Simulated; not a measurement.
# Strain response of SrC₂

These are results of an electronic-structure code, DFT r2SCAN, scalar-relativistic, plane waves, PAW, not measurements. Settings: 500 eV cutoff, 8×8×4 k-mesh, Gaussian smearing of 0.02 eV, no spin polarisation.

Starting point, cell and atoms relaxed:

```
CELL_PARAMETERS angstrom
4.10092 0.00000 0.00000
0.00000 4.10092 0.00000
0.00000 0.00000 6.80555
ATOMIC_POSITIONS crystal
Sr 0.00000 0.00000 0.00000
Sr 0.50000 0.50000 0.50000
C 0.00000 0.00000 0.40796
C 0.50000 0.50000 0.09204
C 0.50000 0.50000 0.90796
C 0.00000 0.00000 0.59204
```

Deformation: uniaxial strain along a, with the lengths of b and c and the atoms relaxed and the angles held, all within the symmetry that the strain leaves. Energies are extrapolated to zero smearing. Stress is positive in compression, on the Cartesian axes of the cell above. Gaps are generalised Kohn–Sham gaps over the whole zone.

Strains computed: -6.0, -4.0, -2.0, +2.0, +4.0, +6.0 %.

(1) At which strain does the energy stand 7.8 meV/atom over the relaxed crystal with σxx = 3.29, σyy = 0.00, σzz = 0.00 GPa?

Answers

(1) -4.0 %. The gap there is 1.91 eV against 2.00 unstrained.

Cost: 14 of the runs behind this (inputs of 6 atoms) took 17 s to 3.7 min of wall time each (median 67 s), on one thread of Arm Neoverse V1. Among them: r2SCAN single point, 17 s; r2SCAN cell relaxation (6 runs), 2.6 to 3.7 min each. This isn't a like-for-like benchmark. The hosts were shared, so the times are rough. The program was a development build.
